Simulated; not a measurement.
**Two structures of CsBr under several functionals**

Plane-wave DFT with scalar-relativistic PAW potentials (420 eV, r2SCAN 500 eV). Each structure was relaxed within its symmetry at each level.
A. Pm-3m, 2 atoms in the computed cell, a = 4.240 Å; sites (symmetry × multiplicity) Cs m-3m × 1, Br m-3m × 1
B. Fm-3m, 6 atoms in the computed cell, a = 7.187 Å; sites (symmetry × multiplicity) Cs m-3m × 4, Br m-3m × 4
(cells at PBEsol)

Problem. Does the choice of functional change which is lower?

Solution.
```tsv
level	E(B) − E(A) (meV/atom)	V(A) (Å³/atom)	V(B) (Å³/atom)
PBEsol	-4.6	38.12	46.41
r2SCAN	6.1	40.38	48.94
PBE	-40	42.20	50.01
```

The order changes with the functional, so these levels can't settle it. Functionals that bind more strongly (LDA, PBEsol, a dispersion term) tend to favour the denser structure.

Cost: 6 timed runs behind this took 3 to 11 s of wall time each (median 7.6 s), on one thread of Intel Xeon 6975P-C (Granite Rapids) or Intel Xeon Platinum 8488C (Sapphire Rapids), where recorded. Some shared hosts; development build.
